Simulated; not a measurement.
## SnH8N2Cl6: ³⁵Cl NMR of the central transition

Cell: a structure deposited in the COD, ions relaxed with PBE at fixed cell.

```cif
data_SnH8N2Cl6
_symmetry_space_group_name_H-M 'Fm-3m'
_symmetry_Int_Tables_number 225
_cell_length_a 10.0640
_cell_length_b 10.0640
_cell_length_c 10.0640
_cell_angle_alpha 90.000
_cell_angle_beta 90.000
_cell_angle_gamma 90.000
loop_
_atom_site_label
_atom_site_type_symbol
_atom_site_symmetry_multiplicity
_atom_site_Wyckoff_symbol
_atom_site_fract_x
_atom_site_fract_y
_atom_site_fract_z
Sn Sn 4 a 0.0000 0.0000 0.0000
H H 32 f 0.3092 0.3092 0.3092
N N 8 c 0.2500 0.2500 0.2500
Cl Cl 24 e 0.5000 0.2449 0.5000
```

One atom of each set is listed; the run and its k-mesh use a cell of 17 atoms with edges of 7.12, 7.12, 7.12 Å.

The numbers come from a DFT calculation (PBE, plane waves and PAW, scalar-relativistic, 420 eV cutoff, Γ-centred 5×5×5 k-points, Fermi–Dirac smearing 0.02 eV).

³⁵Cl has I = 3/2 and Q = -81.12 mb (Pyykkö 2018); at 18.8 T its Larmor frequency is ν₀ = 78.5 MHz. Only the quadrupole interaction is simulated: positions count from each site's isotropic chemical shift, and shift anisotropy, dipolar and J coupling are left out.

Simulated pattern of one Cl site (static powder, Gaussian broadening 50 kHz):

```
offset (kHz)  height
     -1295.1       0
     -1228.2      13
     -1161.3     100
     -1094.4      61
     -1027.5      45
      -960.6      38
      -893.7      34
      -826.9      31
      -760.0      28
      -693.1      27
      -626.2      26
      -559.3      25
      -492.4      24
      -425.5      24
      -358.7      23
      -291.8      23
      -224.9      23
      -158.0      23
       -91.1      23
       -24.2      22
        42.7      18
       109.5      18
       176.4      19
       243.3      20
       310.2      22
       377.1      24
       444.0      27
       510.9      32
       577.8      43
       644.6      71
       711.5       9
       778.4       0
```

Problem. Which |C_Q| and η does the pattern imply?

Solution. The pattern spans 1845 kHz before broadening and its centre of gravity is at -354 kHz, which fixes P_Q; the places of the horns and steps fix η. That gives P_Q = 33.4 MHz, |C_Q| = 33.4 MHz and η = 0.00. The sign of C_Q can't be read from the pattern.

An axis of threefold or higher order runs through Cl, so V_zz lies along it and η is zero.

With ν_Q/ν₀ up to 0.21, terms beyond second order are no longer negligible.

Without spin–orbit coupling (the program notes it for Sn) the gradients can shift by some per cent, and by up to a factor of two, as the program warns.

Time and hardware: the run behind this (17 atoms in its input) needed 28 s of wall time on one thread of Arm Neoverse V1. The command was `dft run input.yaml --threads 1 --pin off --max-ram 3072MiB --backend cpu --events-out ev --progress --plain --runs-dir out`. The host was shared with other jobs. The program was a development build.
